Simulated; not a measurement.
# How much do the gradients of MoPb2O5 depend on the method?

Cell: a Materials Project structure (computed, not necessarily an observed phase), taken as it stands.

Space group C2/m (No. 12); a = 14.2320, b = 5.8172, c = 7.3528 Å, β = 113.51°.

```csv
site,Wyckoff,site symmetry,x,y,z
Mo,4i,m,0.8307,0.0000,0.3404
Pb3,4i,m,0.5124,0.0000,0.2554
Pb5,4i,m,0.1365,0.0000,0.1127
O7,4g,2,0.5000,0.7530,0.0000
O9,4i,m,0.7002,0.0000,0.3054
O11,8j,1,0.6458,0.7421,0.7789
O13,4i,m,0.9103,0.0000,0.5998
```

One atom of each set is listed; the run and its k-mesh use a cell of 16 atoms with edges of 7.69, 7.69, 7.35 Å.

First run. The numbers come from a DFT calculation (PBE, plane waves and PAW, scalar-relativistic, 420 eV cutoff, Γ-centred 5×5×4 k-points, Fermi–Dirac smearing 0.02 eV).

| site | V_zz (10²¹ V/m²) | η |
| --- | --- | --- |
| Mo | -3.59 | 0.46 |
| Pb3 | -39.2 | 0.73 |
| Pb5 | -38.8 | 0.66 |
| O7 | -0.65 | 0.11 |
| O9 | 2.23 | 0.34 |
| O11 | 1.47 | 0.64 |
| O13 | 2.02 | 0.15 |

Second run. The same atoms and settings, except that the functional is r2SCAN and the cutoff is 500 eV.

**Question.** Given the first result, estimate the second.

**Answer.** 

```
site   V_zz     η  change of V_zz
  Mo  -3.64  0.52           -0.05
 Pb3  -40.4  0.70           -1.15
 Pb5  -40.0  0.63           -1.23
  O7  -0.57  0.13           +0.08
  O9   2.26  0.28           +0.03
 O11   1.61  0.54           +0.14
 O13   2.11  0.07           +0.09
```

The largest change of V_zz is on Pb5, from -38.8 to -40.0. In per cent, |V_zz| changes by +1 on Mo, +3 on Pb, -13 to +10 on O (all sites that start above 0.5).

Spin–orbit coupling is left out, which by the program's warning shifts gradients at and beside heavy atoms such as Pb by some per cent, and by up to a factor of two.
For the first run: The largest force is 0.5 eV/Å, so the atoms aren't at the calculated equilibrium and relaxing them would move these values.

Cost: of two timed runs behind this (inputs of 16 atoms), the shorter took 73 s of wall time and the longer 2.4 min, on one thread of Arm Neoverse V2. Launch command: `dft run input.yaml --threads 1 --pin off --max-ram 2560MiB --backend cpu --events-out ev --progress --plain --runs-dir out`. The hosts were shared, and the program was a development build.
